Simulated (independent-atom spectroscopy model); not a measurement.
Model calculation of the refractive index n = 1 − δ + i β from Henke atomic scattering factors, independent atoms; the tables cover 30 eV to 30 keV.

The intended calculation: Cs₂HfI₆, density 5.119 g/cm³, photon energy 2293.2 eV.

Q: This was typed. What does the program do?

```yaml
formula: Cs6HfI2
density: 5.119   # g/cm3
photon_energy: 2293.2   # eV
```

A: It runs and returns δ = 1.486e-04, β = 3.964e-05. The atom counts were typed in reverse order, Cs₆HfI₂ for Cs₂HfI₆. The sound input gives δ = 1.491e-04 and β = 3.806e-05.
